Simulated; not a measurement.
# Hf: one cell under several functionals

How much do pressure and electronic structure of Hf hang on the functional? The cell is held and solved under LDA, PBEsol, r²SCAN. Some runs scale the volume too.

Method: DFT, scalar-relativistic, functionals as named in each step.

### 1 The structure to begin with

Symmetry: Im-3m, No. 229, cubic system. Conventional cell: a = 3.610 Å, b = 3.610 Å, c = 3.610 Å, α = 90.00°, β = 90.00°, γ = 90.00°. Hf (site symmetry m-3m) has 8 Hf at 3.13 Å in its first shell of neighbours.

Coordinates:

```cif
data_structure
_symmetry_space_group_name_H-M 'Im-3m'
_symmetry_Int_Tables_number 229
_cell_length_a 3.6100
_cell_length_b 3.6100
_cell_length_c 3.6100
_cell_angle_alpha 90.000
_cell_angle_beta 90.000
_cell_angle_gamma 90.000
_cell_volume 47.05
loop_
_atom_site_label
_atom_site_type_symbol
_atom_site_symmetry_multiplicity
_atom_site_Wyckoff_symbol
_atom_site_fract_x
_atom_site_fract_y
_atom_site_fract_z
_atom_site_occupancy
Hf1 Hf 2 a 0.00000 0.00000 0.00000 1
```

The file gives the conventional cell by its symmetry; the runs use the cell typed in the input.

### 2 LDA, LAPW

File input.yaml:

```yaml
crystal:
  lattice:
    - [-1.805, 1.805, 1.805]
    - [1.805, -1.805, 1.805]
    - [1.805, 1.805, -1.805]
  atoms:
    - { symbol: Hf, position: [0.0, 0.0, 0.0] }
kpoints:
  mp_grid: { grid: [16, 16, 16] }
  band_path:
    path:
      - [0.0, 0.0, 0.0]
      - [0.5, -0.5, 0.5]
      - [0.0, 0.0, 0.5]
      - [0.0, 0.0, 0.0]
      - [0.25, 0.25, 0.25]
      - [0.5, -0.5, 0.5]
      - [0.25, 0.25, 0.25]
      - [0.0, 0.0, 0.5]
    npoints: 5
scf:
  occupations: { method: fermi_dirac, width: 0.08 }
hamiltonian:
  xc: lda
  pseudopotentials: { kind: all_electron, lapw: { basis_error: 0.001 } }
output:
  forces: true
  stress: true
  eigenvalues: true
```

Run with:

```console
> dft run input.yaml --threads 1 --pin off --max-ram 2048MiB --backend cpu --events-out ev --progress --plain --runs-dir out
```

The program printed, cut to the lines that bear on the results:

```text
LAPW: plane waves up to 7.486 Å⁻¹, error target 1.0e-3 eV per atom; small_component_spin mean_spin; Hf in spheres of 1.563 Å, 36 of its electrons in bands, Dirac shells []
[...]
Pseudopotentials: kind: all_electron
Pseudopotential: Hf, LAPW, valence charge 36, Koelling and Harmon's equation, gaussian nucleus
Functional definition: SPW92
[...]
Crystal: 1 atoms, lattice volume = 23.523 Å³
Basis set: ecut = 213.52116894977715 eV, 177 PW (Γ), exchange–correlation at level 2
Bands: 22, of which v1, the nominal top of the filled ones, is band 18 counted from 1 (17 counted from 0)
Symmetry: 48 space group operations
Space group: Im-3m (ITA 229), of the structure as read, at distance tolerance 2.9e-5 Å
k-points: 145 of 4096
[...]
SCF iter   1: F=—  HF=-410005.769415 eV  |F-HF|=—  |Δ(HF+E_count)|=         —  Δρ=1.85e-2  dr2=7.25e-2  ethr=2.00e-4  ⟨swp⟩=2.8  Hψ=20299  notcnv=0
[...]
SCF iter   8: F=-410005.656846 eV  HF=-410005.656846 eV  |F-HF|=1.16e-9  |Δ(HF+E_count)|=   2.68e-8  Δρ=9.06e-6  dr2=1.10e-8  ethr=1.55e-9  ⟨swp⟩=2.0  Hψ=9651  notcnv=0
[...]
NSCF: frozen V_eff on 36 k-points
SCF converged after 8 iterations
Free energy (F): -410005.656846 eV
[...]
E sigma→0 (E₀):  -410005.635240 eV
Entropy (-TS):   -0.043212 eV (-43.212 meV/atom)
Fermi energy:    18.470640 eV
[...]
--- Forces (eV/Å), atoms counted from 1 ---
  atom   1  Hf     0.00000000     0.00000000     0.00000000
[...]
--- Stress (GPa, compression-positive) ---
      -12.533671       0.000000       0.000000
        0.000000     -12.533671      -0.000000
        0.000000      -0.000000     -12.533671
  P = ⅓ Tr σ = -12.5337 GPa (-125.337 kbar)
--- Band table (eV; the first three rows and the last of 145) ---
  k-point 0: bands = ["-182.2749", "-182.2749", "-182.2732", "-182.2732", "-182.2732", "-43.1925", "-11.4999", "-11.4999", "-11.4999", "6.7857", "6.7857", "6.7857", "6.8467", "6.8467", "6.8467", "6.8747", "11.6291", "19.8666", "19.8666", "19.8666", "22.5128", "22.5128"]
[...]
```

Wall time 15 s (1 thread of Arm Neoverse V2, shared host); peak memory 0.33 GiB.

This run gives: pressure -12.53 GPa; no gap.

### 3 LDA, PAW

input.yaml: that of step 2 with these lines changed.

```diff
@@ -24,3 +24,3 @@
   xc: lda
-  pseudopotentials: { kind: all_electron, lapw: { basis_error: 0.001 } }
+  pseudopotentials: { kind: paw }
 output:
@@ -29 +29,2 @@
   eigenvalues: true
+  efg: { contact_densities: true }
```

Run with:

```console
> dft run input.yaml --threads 1 --pin off --max-ram 2048MiB --backend cpu --events-out ev --progress --plain --runs-dir out
```

The program printed, cut to the lines that bear on the results:

```text
Hf: output.efg is read without spin–orbit coupling, which moves field gradients at and beside such atoms by some per cent and up to a factor of two; PAW files take it under magnetization.noncollinear and magnetization.spin_orbit
[...]
Pseudopotentials: kind: paw
Pseudopotential: Hf, paw, valence charge 26, recommended cutoff 420 eV (normal)
Functional definition: SPW92
[...]
Crystal: 1 atoms, lattice volume = 23.523 Å³
Basis set: ecut = 420 eV, 459 PW (Γ)
Bands: 17, of which v1, the nominal top of the filled ones, is band 13 counted from 1 (12 counted from 0)
Symmetry: 48 space group operations
Space group: Im-3m (ITA 229), of the structure as read, at distance tolerance 2.9e-5 Å
k-points: 145 of 4096
[...]
SCF iter   1: F=—  HF=-15476.597734 eV  |F-HF|=—  |Δ(HF+E_count)|=         —  Δρ=5.95e-3  dr2=6.72e-3  ethr=1.77e-3  ⟨swp⟩=4.7  Hψ=10341  notcnv=0
[...]
SCF converged after 6 iterations
Free energy (F): -15476.596039 eV
[...]
E sigma→0 (E₀):  -15476.574425 eV
Entropy (-TS):   -0.043228 eV (-43.228 meV/atom)
Fermi energy:    18.167978 eV
[...]
--- Forces (eV/Å), atoms counted from 1 ---
  atom   1  Hf    -0.00000000    -0.00000000    -0.00000000
[...]
--- Stress (GPa, compression-positive) ---
      -12.551813       0.000000       0.000000
        0.000000     -12.551813       0.000000
        0.000000      -0.000000     -12.551813
  P = ⅓ Tr σ = -12.5518 GPa (-125.518 kbar)
--- PAW observables at the nuclei: V_zz in 10²¹ V/m², potentials from the cell's mean, atoms counted from 1 ---
  atom   1  Hf V_zz =    -0.000000   η = 0.0000   by run symmetry: forbidden
            electrostatic potential = -14182.494637 V   contact ρ = 7500264.474056 e/Å³
--- Band table (eV; the first three rows and the last of 145) ---
  k-point 0: bands = ["-43.4970", "-11.8046", "-11.8046", "-11.8046", "6.4804", "6.4804", "6.4804", "6.5414", "6.5414", "6.5414", "6.5692", "11.3269", "19.5642", "19.5642", "19.5642", "22.2107", "22.2107"]
[...]
```

Run time: 5 s. Hardware: 1 thread of Arm Neoverse V2, shared host; peak memory 0.39 GiB.

Result: pressure -12.55 GPa; no gap.

### 4 PBEsol, LAPW

input.yaml: that of step 3 with these lines changed.

```diff
@@ -23,4 +23,4 @@
 hamiltonian:
-  xc: lda
-  pseudopotentials: { kind: paw }
+  xc: pbesol
+  pseudopotentials: { kind: all_electron, lapw: { basis_error: 0.001 } }
 output:
@@ -29,2 +29 @@
   eigenvalues: true
-  efg: { contact_densities: true }
```

Run with:

```console
> dft run input.yaml --threads 1 --pin off --max-ram 2048MiB --backend cpu --events-out ev --progress --plain --runs-dir out
```

The program printed, cut to the lines that bear on the results:

```text
LAPW: plane waves up to 7.483 Å⁻¹, error target 1.0e-3 eV per atom; small_component_spin mean_spin; Hf in spheres of 1.563 Å, 36 of its electrons in bands, Dirac shells []
[...]
Pseudopotentials: kind: all_electron
Pseudopotential: Hf, LAPW, valence charge 36, Koelling and Harmon's equation, gaussian nucleus
Functional definition: PBEsol
[...]
Crystal: 1 atoms, lattice volume = 23.523 Å³
Basis set: ecut = 213.3244462932382 eV, 177 PW (Γ), exchange–correlation at level 2
Bands: 22, of which v1, the nominal top of the filled ones, is band 18 counted from 1 (17 counted from 0)
Symmetry: 48 space group operations
Space group: Im-3m (ITA 229), of the structure as read, at distance tolerance 2.9e-5 Å
k-points: 145 of 4096
[...]
SCF iter   1: F=—  HF=-410126.838572 eV  |F-HF|=—  |Δ(HF+E_count)|=         —  Δρ=1.99e-2  dr2=8.42e-2  ethr=2.33e-4  ⟨swp⟩=2.8  Hψ=20247  notcnv=0
[...]
SCF iter   8: F=-410126.718358 eV  HF=-410126.718358 eV  |F-HF|=2.50e-9  |Δ(HF+E_count)|=   4.45e-8  Δρ=9.54e-6  dr2=1.22e-8  ethr=1.87e-9  ⟨swp⟩=2.0  Hψ=9651  notcnv=0
[...]
NSCF: frozen V_eff on 36 k-points
SCF converged after 8 iterations
Free energy (F): -410126.718358 eV
[...]
E sigma→0 (E₀):  -410126.696517 eV
Entropy (-TS):   -0.043682 eV (-43.682 meV/atom)
Fermi energy:    18.643861 eV
[...]
--- Forces (eV/Å), atoms counted from 1 ---
  atom   1  Hf    -0.00000000    -0.00000000    -0.00000000
[...]
--- Stress (GPa, compression-positive) ---
       -8.888273       0.000000      -0.000000
        0.000000      -8.888273       0.000000
       -0.000000       0.000000      -8.888273
  P = ⅓ Tr σ = -8.8883 GPa (-88.883 kbar)
--- Band table (eV; the first three rows and the last of 145) ---
  k-point 0: bands = ["-182.2694", "-182.2694", "-182.2682", "-182.2682", "-182.2682", "-43.0107", "-11.3156", "-11.3156", "-11.3156", "7.0096", "7.0096", "7.0096", "7.0713", "7.0713", "7.0713", "7.0982", "11.7701", "20.1019", "20.1019", "20.1019", "22.7532", "22.7532"]
[...]
```

Wall time 15 s (1 thread of Arm Neoverse V2, shared host); peak memory 0.34 GiB.

Read from it: pressure -8.89 GPa; no gap.

### 5 PBEsol, PAW

input.yaml: that of step 4 with these lines changed.

```diff
@@ -24,3 +24,3 @@
   xc: pbesol
-  pseudopotentials: { kind: all_electron, lapw: { basis_error: 0.001 } }
+  pseudopotentials: { kind: paw }
 output:
@@ -29 +29,6 @@
   eigenvalues: true
+  efg: { contact_densities: true }
+  write_density: true
+  write_potential: true
+  elf: true
+  volumetric_format: npy
```

Run with:

```console
> dft run input.yaml --threads 1 --pin off --max-ram 2048MiB --backend cpu --events-out ev --progress --plain --runs-dir out
```

The program printed, cut to the lines that bear on the results:

```text
Hf: output.efg is read without spin–orbit coupling, which moves field gradients at and beside such atoms by some per cent and up to a factor of two; PAW files take it under magnetization.noncollinear and magnetization.spin_orbit
[...]
Pseudopotentials: kind: paw
Pseudopotential: Hf, paw, valence charge 26, recommended cutoff 420 eV (normal)
Functional definition: PBEsol
[...]
Crystal: 1 atoms, lattice volume = 23.523 Å³
Basis set: ecut = 420 eV, 459 PW (Γ), exchange–correlation on 48×48×48 points (8 copies of the dense FFT grid, shifted against one another)
Bands: 17, of which v1, the nominal top of the filled ones, is band 13 counted from 1 (12 counted from 0)
Symmetry: 48 space group operations
Space group: Im-3m (ITA 229), of the structure as read, at distance tolerance 2.9e-5 Å
k-points: 145 of 4096
[...]
SCF converged after 6 iterations
Free energy (F): -15597.811735 eV
[...]
E sigma→0 (E₀):  -15597.789892 eV
Entropy (-TS):   -0.043686 eV (-43.686 meV/atom)
Fermi energy:    18.342132 eV
[...]
--- Forces (eV/Å), atoms counted from 1 ---
  atom   1  Hf     0.00000000     0.00000000    -0.00000000
[...]
--- Stress (GPa, compression-positive) ---
       -8.905472      -0.000000      -0.000000
        0.000000      -8.905472      -0.000000
        0.000000      -0.000000      -8.905472
  P = ⅓ Tr σ = -8.9055 GPa (-89.055 kbar)
--- PAW observables at the nuclei: V_zz in 10²¹ V/m², potentials from the cell's mean, atoms counted from 1 ---
  atom   1  Hf V_zz =    +0.000000   η = 0.0000   by run symmetry: forbidden
            electrostatic potential = -14182.263941 V   contact ρ = 7519128.257148 e/Å³
--- Band table (eV; the first three rows and the last of 145) ---
  k-point 0: bands = ["-43.3078", "-11.6162", "-11.6162", "-11.6162", "6.7170", "6.7170", "6.7170", "6.7789", "6.7789", "6.7789", "6.8055", "11.4693", "19.8005", "19.8005", "19.8005", "22.4521", "22.4521"]
[...]
```

It took 5.5 s on 1 thread of Arm Neoverse V2, shared host; peak memory 0.39 GiB.

In short: pressure -8.91 GPa; no gap.

(Continued in part 2 of 2.)
